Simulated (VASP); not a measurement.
# TiS (P-6m2) in VASP: equation of state

Aim: energy against volume of TiS in PBE, for its equilibrium volume and stiffness.

Program: VASP 6.6.1. These are calculated values, not measurements. Logs are shortened: lines on timing, memory, paths and dates and some standing lists are left out, and cuts for length are marked.

### Step 1. Starting point

The structure is hexagonal, space group P-6m2 (No. 187). The conventional cell has a = 3.267 Å, b = 3.267 Å, c = 3.217 Å, α = 90.00°, β = 90.00°, γ = 120.00°. Ti (site symmetry -6m2) has 6 S at 2.48 Å as nearest neighbours. S (site symmetry -6m2) is surrounded by 6 Ti at 2.48 Å.

The cell comes from a database or a generator and needn't be the stable form of this composition.

### Step 2. Equation of state, PBE, 13.98 Å³/atom (volume scaled by 0.94)

Contents of INCAR:

```
PREC = Accurate ; ENCUT = 520
EDIFF = 1E-7 ; ISMEAR = -1
SIGMA = 0.05 ; LREAL = False
LASPH = True ; NELM = 100
ALGO = Normal ; ISIF = 2
LWAVE = False ; LCHARG = False
GGA = PE ; NBANDS = 16
```

Contents of KPOINTS:

```
Automatic mesh
0
Gamma
  9 9 8
```

Contents of POSCAR:

```
TiS
1.0
    3.2004751124      0.0000000000      0.0000000000
   -1.6002375562      2.7716927515      0.0000000000
    0.0000000000      0.0000000000      3.1513893538
Ti S
1 1
Direct
    0.6666666667      0.3333333333      0.0000000000
    0.0000000000      0.0000000000      0.5000000000
```

Potentials or basis: VASP PAW PBE potentials, release 64 (Ti_sv, S).

Launch:

```sh
$ cat potpaw_PBE.64/Ti_sv/POTCAR potpaw_PBE.64/S/POTCAR > POTCAR
$ mpirun -np 1 vasp_std > vasp.out
```

OUTCAR:

```text
PREC = Accurate
   ENCUT = 520
   EDIFF = 1E-7
   ISMEAR = -1
   LREAL = False
   LASPH = True
   NELM = 100
   ISIF = 2
   GGA = PE

 ion  position               nearest neighbor table
   1  0.667  0.333  0.000-   2 2.43   2 2.43   2 2.43   2 2.43   2 2.43   2 2.43
   2  0.000  0.000  0.500-   1 2.43   1 2.43   1 2.43   1 2.43   1 2.43   1 2.43

  LATTYP: Found a hexagonal cell.
 ALAT       =     3.2004751124
 C/A-ratio  =     0.9846629776

  Lattice vectors:

 A1 = (   3.2004751124,   0.0000000000,   0.0000000000)
 A2 = (  -1.6002375562,   2.7716927515,   0.0000000000)
 A3 = (   0.0000000000,   0.0000000000,   3.1513893538)

Analysis of symmetry for initial positions (statically):
=====================================================================
 Subroutine PRICEL returns:
 Original cell was already a primitive cell.

 Routine SETGRP: Setting up the symmetry group for a
 hexagonal supercell.

 Subroutine GETGRP returns: Found 12 space group operations
 (whereof 12 operations were pure point group operations)
 out of a pool of 24 trial point group operations.

The static configuration has the point symmetry D_3h.

Analysis of symmetry for dynamics (positions and initial velocities):
=====================================================================
 Subroutine PRICEL returns:
 Original cell was already a primitive cell.

 Routine SETGRP: Setting up the symmetry group for a
 hexagonal supercell.

 Subroutine GETGRP returns: Found 12 space group operations
 (whereof 12 operations were pure point group operations)
 out of a pool of 24 trial point group operations.

The dynamic configuration has the point symmetry D_3h.

 Subroutine INISYM returns: Found 12 space group operations
 (whereof 12 operations are pure point group operations),
 and found     1 'primitive' translations

----------------------------------------------------------------------------------------

                                     Primitive cell

  volume of cell :      27.9551

  direct lattice vectors                    reciprocal lattice vectors
     3.200475112  0.000000000  0.000000000     0.312453609  0.180395175  0.000000000
    -1.600237556  2.771692751  0.000000000     0.000000000  0.360790351  0.000000000
     0.000000000  0.000000000  3.151389354     0.000000000  0.000000000  0.317320359

  length of vectors
     3.200475112  3.200475112  3.151389354     0.360790351  0.360790351  0.317320359

  position of ions in fractional coordinates (direct lattice)
     0.666666667  0.333333333  0.000000000
     0.000000000  0.000000000  0.500000000

  ion indices of the primitive-cell ions
   primitive index   ion index
                 1           1
                 2           2

----------------------------------------------------------------------------------------

 KPOINTS: Automatic mesh

Automatic generation of k-mesh.
 Grid dimensions read from file:
 generate k-points for:    9    9    8

 Generating k-lattice:

  Cartesian coordinates                     Fractional coordinates (reciprocal lattice)
     0.034717068  0.020043908  0.000000000     0.111111111 -0.000000000  0.000000000
     0.000000000  0.040087817  0.000000000     0.000000000  0.111111111  0.000000000
     0.000000000  0.000000000  0.039665045     0.000000000  0.000000000  0.125000000

  Length of vectors
     0.040087817  0.040087817  0.039665045

  Shift w.r.t. Gamma in fractional coordinates (k-lattice)
     0.000000000  0.000000000  0.000000000

 Subroutine IBZKPT returns following result:
 ===========================================

 Found     60 irreducible k-points:

 Following reciprocal coordinates:
            Coordinates               Weight
  0.000000  0.000000  0.000000      1.000000
  0.111111  0.000000  0.000000      6.000000
  0.222222 -0.000000  0.000000      6.000000
  0.333333  0.000000  0.000000      6.000000
  0.444444 -0.000000  0.000000      6.000000
  0.111111  0.111111  0.000000      6.000000
[... 42 lines left out ...]
  0.000000  0.000000  0.500000      1.000000
  0.111111  0.000000  0.500000      6.000000
 [... further k-points ...]
   k-points           NKPTS =     60   k-points in BZ     NKDIM =     60   number of bands    NBANDS=     16
   number of dos      NEDOS =    301   number of ions     NIONS =      2
   total plane-waves  NPLWV =  13824
   dimension x,y,z NGX =    24 NGY =   24 NGZ =   24
   dimension x,y,z NGXF=    48 NGYF=   48 NGZF=   48
   ions per type =               1   1
   NGX,Y,Z   is equivalent  to a cutoff of  12.47, 12.47, 12.66 a.u.
   NGXF,Y,Z  is equivalent  to a cutoff of  24.93, 24.93, 25.32 a.u.
 SYSTEM =  unknown system
   PREC   = accura    normal or accurate (medium, high low for compatibility)
   ISTART =      0    job   : 0-new  1-cont  2-samecut
   ICHARG =      2    charge: 1-file 2-atom 10-const
   ISPIN  =      1    spin polarized calculation?
   LNONCOLLINEAR =      F non collinear calculations
   LSORBIT =      F    spin-orbit coupling
   LASPH  =      T    aspherical Exc in radial PAW
   ENCUT  =  520.0 eV  38.22 Ry    6.18 a.u.   5.95  5.95  5.86*2*pi/ulx,y,z
   NELM   =    100;   NELMIN=  2; NELMDL= -5     # of ELM steps
   EDIFF  = 0.1E-06   stopping-criterion for ELM
   LREAL  =      F    real-space projection
   EDIFFG = 0.1E-05   stopping-criterion for IOM
   NSW    =      0    number of steps for IOM
   IBRION =     -1    ionic relax: 0-MD 1-quasi-New 2-CG
   NFREE  =      0    steps in history (QN), initial steepest desc. (CG)
   ISIF   =      2    stress and relaxation
   ISYM   =      2    0-nonsym 1-usesym 2-fastsym
   POTIM  = 0.5000    time-step for ionic-motion
   TEBEG  =    0.0;   TEEND  =   0.0 temperature during run
   PSTRESS=    0.0 pullay stress
   NELECT =      18.0000    total number of electrons
   NUPDOWN=      -1.0000    fix difference up-down
   EMIN   =  10.00;   EMAX   =-10.00  energy-range for DOS
   EFERMI =   0.00;   METHOD = LEGACY
   ISMEAR =    -1;   SIGMA  =   0.05  broadening in eV -4-tet -1-fermi 0-gaus
   EFERMI_NEDOS =   21; number of points for ismear=-14 and -15
   IALGO  =     38    algorithm
   IMIX   =      4    mixing-type and parameters
     AMIX     =   0.40;   BMIX     =  1.00
     AMIX_MAG =   1.60;   BMIX_MAG =  1.00
  volume/ion in A,a.u.               =      13.98        94.33
  Fermi-wavevector in a.u.,A,eV,Ry     =   1.413661  2.671431 27.190374  1.998436
  Thomas-Fermi vector in A             =   2.535283
   LORBIT       =      0    0 simple, 1 ext, 2 COOP (PROOUT), +10 PAW based schemes
   GGA     = PE    functional components
[... 5 lines left out ...]
 non-spin polarized calculation
  energy-cutoff  :      520.00
  volume of cell :       27.96
 maximum number of plane-waves:       774
 NGX is ok and might be reduce to    24
   NGX = 11   NGY = 11   NGZ = 11

 number of electron      18.0000000 magnetization

 Free energy of the ion-electron system (eV)
  ---------------------------------------------------
  ext. energy  EPLUGINS =         0.00000000
  ---------------------------------------------------
  free energy    TOTEN  =       -14.85975592 eV

  energy without entropy =      -14.85714334  energy(sigma->0) =      -14.85844963

 E-fermi :  10.6126     XC(G=0): -12.0431

 val. band max:       10.5489691346   @ k =   0.0000   0.0000   0.5000
 cond. band min:      10.6507540195   @ k =   0.3333   0.3333   0.0000
 fundamental gap:      0.1017848849
 Fermi energy:        10.6126400679

 k-point     1 :       0.0000    0.0000    0.0000
  band No.  band energies     occupation
      1     -46.4821      2.00000
      2     -22.8080      2.00000
      3     -22.6209      2.00000
      4     -22.6209      2.00000
      5      -5.4797      2.00000
      6       7.3779      2.00000
[... 8 lines left out ...]
     15      18.7590      0.00000
     16      19.2745      0.00000

 k-point     2 :       0.1111    0.0000    0.0000
  band No.  band energies     occupation
      1     -46.4787      2.00000
      2     -22.8037      2.00000
      3     -22.6523      2.00000
      4     -22.6277      2.00000
      5      -5.3039      2.00000
      6       6.6368      2.00000
[... 8 lines left out ...]
     15      18.3478      0.00000
     16      19.8818      0.00000

 k-point     3 :       0.2222   -0.0000    0.0000
  band No.  band energies     occupation
      1     -46.4701      2.00000
      2     -22.7928      2.00000
      3     -22.7311      2.00000
      4     -22.6450      2.00000
      5      -4.8196      2.00000
      6       5.2370      2.00000
[... 8 lines left out ...]
     15      18.7621      0.00000
     16      20.4292      0.00000

 k-point     4 :       0.3333    0.0000    0.0000
  band No.  band energies     occupation
      1     -46.4603      2.00000
      2     -22.8192      2.00000
      3     -22.7804      2.00000
      4     -22.6645      2.00000
      5      -4.1717      2.00000
      6       3.8596      2.00000
[... 8 lines left out ...]
     15      19.1913      0.00000
     16      21.3973      0.00000
[... 628 lines left out ...]
 k-point    38 :       0.1111    0.0000    0.3750
  band No.  band energies     occupation
      1     -46.4623      2.00000
      2     -23.0074      2.00000
      3     -22.6315      2.00000
      4     -22.6093      2.00000
      5      -4.0876      2.00000
      6       3.1838      2.00000
[... 8 lines left out ...]
     15      19.9697      0.00000
     16      20.9389      0.00000

 k-point    39 :       0.2222   -0.0000    0.3750
  band No.  band energies     occupation
      1     -46.4541      2.00000
      2     -22.9874      2.00000
      3     -22.7033      2.00000
      4     -22.6257      2.00000
      5      -3.8216      2.00000
      6       3.5873      2.00000
[... 8 lines left out ...]
     15      18.9827      0.00000
     16      21.2623      0.00000

 k-point    40 :       0.3333    0.0000    0.3750
  band No.  band energies     occupation
      1     -46.4447      2.00000
      2     -22.9646      2.00000
      3     -22.7840      2.00000
      4     -22.6442      2.00000
      5      -3.4743      2.00000
      6       3.9599      2.00000
[... 8 lines left out ...]
     15      18.2772      0.00000
     16      20.5861      0.00000

 [... further k-points ...]

------------------------ aborting loop because EDIFF is reached ----------------------------------------

  FORCE on cell =-STRESS in cart. coord.  units (eV):
  Direction    XX          YY          ZZ          XY          YZ          ZX
  --------------------------------------------------------------------------------------
  -------------------------------------------------------------------------------------
  Total        1.6862055      1.6862055      2.0801697      0.0000000     -0.0000000      0.0000000
  in kB       96.6405681     96.6405681    119.2196215      0.0000000     -0.0000000      0.0000000
  external PRESSURE =     104.1669192 kB  Pullay stress =       0.0000000 kB

 VOLUME and BASIS-vectors are now :
 -----------------------------------------------------------------------------
  energy-cutoff  :      520.00
  volume of cell :       27.96
      direct lattice vectors                 reciprocal lattice vectors
     3.200475112  0.000000000  0.000000000     0.312453609  0.180395175  0.000000000
    -1.600237556  2.771692751  0.000000000     0.000000000  0.360790351  0.000000000
     0.000000000  0.000000000  3.151389354     0.000000000  0.000000000  0.317320359

 POSITION                                       TOTAL-FORCE (eV/Angst)
 -----------------------------------------------------------------------------------
      1.60024      0.92390      0.00000        -0.000000     -0.000000      0.000000
      0.00000      0.00000      1.57569         0.000000      0.000000      0.000000
 -----------------------------------------------------------------------------------
    total drift:                               -0.000000      0.000000      0.000000

  FREE ENERGIE OF THE ION-ELECTRON SYSTEM (eV)
  ---------------------------------------------------
  free  energy   TOTEN  =       -14.8597559181 eV

  energy  without entropy=      -14.8571433361  energy(sigma->0) =      -14.85844963
```

It took 16 s on 1 thread of Intel Xeon Platinum 8488C (Sapphire Rapids), shared host; peak memory 0.15 GiB.

Results:

```
Free energy            : -14.8598 eV
Pressure               : 10.4 GPa
Band gap on the k mesh : none (metal or under the smearing width)
```

### Step 3. Equation of state, PBE, 14.27 Å³/atom (volume scaled by 0.96)

Contents of INCAR:

```
SYSTEM = TiS
  PREC = Accurate
  ENCUT = 520
  EDIFF = 1E-7
  ISMEAR = -1
  SIGMA = 0.05
  LREAL = .False.
  LASPH = .True.
  NELM = 60
  ALGO = Normal
  ISIF = 2
  LWAVE = .False.
  LCHARG = .False.
  GGA = PE
  NBANDS = 16
```

Contents of KPOINTS:

```
regular mesh
0
Gamma
  9 9 8
  0 0 0
```

Contents of POSCAR:

```
TiS
1.0
    3.2230144121      0.0000000000      0.0000000000
   -1.6115072061      2.7912123577      0.0000000000
    0.0000000000      0.0000000000      3.1735829678
Ti S
1 1
Direct
    0.6666666667      0.3333333333      0.0000000000
    0.0000000000      0.0000000000      0.5000000000
```

Potentials or basis: VASP PAW PBE potentials, release 64 (Ti_sv, S).

Launch:

```sh
$ cat potpaw_PBE.64/Ti_sv/POTCAR potpaw_PBE.64/S/POTCAR > POTCAR
$ mpirun -np 1 vasp_std > vasp.out
```

It took 17 s on 1 thread of Intel Xeon Platinum 8488C (Sapphire Rapids), shared host; peak memory 0.15 GiB.

Results (log left out):

```yaml
Free_energy: -14.8916 eV
Pressure: 6.7 GPa
Band_gap_on_the_k_mesh: none (metal or under the smearing width)
```

### Step 4. Equation of state, PBE, 14.57 Å³/atom (volume scaled by 0.98)

Contents of INCAR:

```
  PREC = Accurate
  ENCUT = 520
  EDIFF = 1E-7
  ISMEAR = -1
  SIGMA = 0.05
  LREAL = F
  LASPH = T
  NELM = 60
  ALGO = Normal
  ISIF = 2
  LWAVE = F
  LCHARG = F
  GGA = PE
  NBANDS = 16
```

Contents of KPOINTS:

```
Automatic mesh
0
Gamma
  9 9 8
```

Contents of POSCAR:

```
TiS
1.0
    3.2452428001      0.0000000000      0.0000000000
   -1.6226214001      2.8104627064      0.0000000000
    0.0000000000      0.0000000000      3.1954704386
Ti S
1 1
Direct
    0.6666666667      0.3333333333      0.0000000000
    0.0000000000      0.0000000000      0.5000000000
```

Launch:

```sh
$ cat potpaw_PBE.64/Ti_sv/POTCAR potpaw_PBE.64/S/POTCAR > POTCAR
$ mpirun -np 1 vasp_std > vasp.out
```

Wall time 22 s (1 thread of Intel Xeon Platinum 8488C (Sapphire Rapids), shared host); peak memory 0.14 GiB.

Results (log left out):

- Free energy: -14.9103 eV
- Pressure: 3.3 GPa
- Band gap on the k mesh: none (metal or under the smearing width)

### Step 5. Equation of state, PBE, 15.17 Å³/atom (volume scaled by 1.02)

Contents of INCAR:

```
SYSTEM = TiS
PREC = Accurate ; ENCUT = 520
EDIFF = 1E-7 ; ISMEAR = -1
SIGMA = 0.05 ; LREAL = .False.
LASPH = .True. ; NELM = 100
ALGO = Normal ; ISIF = 2
LWAVE = .False. ; LCHARG = .False.
GGA = PE ; NBANDS = 16
```

Contents of KPOINTS:

```
Automatic mesh
0
Gamma
  9 9 8
  0 0 0
```

Contents of POSCAR:

```
TiS
1.0
    3.2888083047      0.0000000000      0.0000000000
   -1.6444041524      2.8481915400      0.0000000000
    0.0000000000      0.0000000000      3.2383677780
Ti S
1 1
Direct
    0.6666666667      0.3333333333      0.0000000000
    0.0000000000      0.0000000000      0.5000000000
```

Launch:

```sh
$ cat potpaw_PBE.64/Ti_sv/POTCAR potpaw_PBE.64/S/POTCAR > POTCAR
$ mpirun -np 1 vasp_std > vasp.out
```

Wall time 20 s (1 thread of Intel Xeon Platinum 8488C (Sapphire Rapids), shared host); peak memory 0.15 GiB.

Results (log left out):

```yaml
Free_energy: -14.9132 eV
Pressure: -2.5 GPa
Band_gap_on_the_k_mesh: none (metal or under the smearing width)
```

### Step 6. Equation of state, PBE, 15.46 Å³/atom (volume scaled by 1.04)

Contents of INCAR:

```
PREC = Accurate ; ENCUT = 520
EDIFF = 1E-7 ; ISMEAR = -1
SIGMA = 0.05 ; LREAL = False
LASPH = True ; NELM = 100
ALGO = Normal ; ISIF = 2
LWAVE = False ; LCHARG = False
GGA = PE ; NBANDS = 16
```

Contents of KPOINTS:

```
regular mesh
0
Gamma
  9 9 8
```

Contents of POSCAR:

```
TiS
1.0
    3.3101648012      0.0000000000      0.0000000000
   -1.6550824006      2.8666868085      0.0000000000
    0.0000000000      0.0000000000      3.2593967294
Ti S
1 1
Direct
    0.6666666667      0.3333333333      0.0000000000
    0.0000000000      0.0000000000      0.5000000000
```

Potentials or basis: VASP PAW PBE potentials, release 64 (Ti_sv, S).

Launch:

```sh
$ cat potpaw_PBE.64/Ti_sv/POTCAR potpaw_PBE.64/S/POTCAR > POTCAR
$ mpirun -np 1 vasp_std > vasp.out
```

Run time: 27 s. Hardware: 1 thread of Intel Xeon Platinum 8488C (Sapphire Rapids), shared host; peak memory 0.16 GiB.

It converged, with:

* Free energy: -14.8997 eV
* Pressure: -4.9 GPa
* Band gap on the k mesh: none (metal or under the smearing width)

### Step 7. Equation of state, PBE, 15.76 Å³/atom (volume scaled by 1.06)

Contents of INCAR:

```
SYSTEM = TiS
ALGO = Normal ; EDIFF = 1E-7
ENCUT = 520 ; GGA = PE
ISIF = 2 ; ISMEAR = -1
LASPH = .TRUE. ; LCHARG = .FALSE.
LREAL = .FALSE. ; LWAVE = .FALSE.
NBANDS = 16 ; NELM = 80
PREC = Accurate ; SIGMA = 0.05
```

Contents of KPOINTS:

```
k-points
0
G
  9 9 8
  0 0 0
```

Contents of POSCAR:

```
TiS
1.0
    3.3312492219      0.0000000000      0.0000000000
   -1.6656246110      2.8849464525      0.0000000000
    0.0000000000      0.0000000000      3.2801577779
Ti S
1 1
Direct
    0.6666666667      0.3333333333      0.0000000000
    0.0000000000      0.0000000000      0.5000000000
```

Launch:

```sh
$ cat potpaw_PBE.64/Ti_sv/POTCAR potpaw_PBE.64/S/POTCAR > POTCAR
$ mpirun -np 1 vasp_std > vasp.out
```

It took 26 s on 1 thread of Intel Xeon Platinum 8488C (Sapphire Rapids), shared host; peak memory 0.16 GiB.

Results (log left out):

```
Free energy            : -14.8776 eV
Pressure               : -7.1 GPa
Band gap on the k mesh : none (metal or under the smearing width)
```

### Step 8. Equation of state, PBE

Potentials or basis: VASP PAW PBE potentials, release 64 (Ti_sv, S).

This step only gathers the single runs of the series.

What came out:

| Quantity | Value |
| --- | --- |
| Equilibrium volume | 14.90 Å³/atom |
| Bulk modulus at fixed shape and positions | 142 GPa |
| Pressure derivative of the bulk modulus | 4.4 |

Energy against volume, from the lowest point:
```csv
volume (Å³/atom),energy (meV/atom)
13.978,28.66
14.275,12.72
14.572,3.39
14.870,0.00
15.167,1.96
15.465,8.70
15.762,19.74
```

Caveat: the cell was scaled at fixed shape and fractional positions, which overstates the stiffness of a crystal with free parameters, most of all of layers and chains.
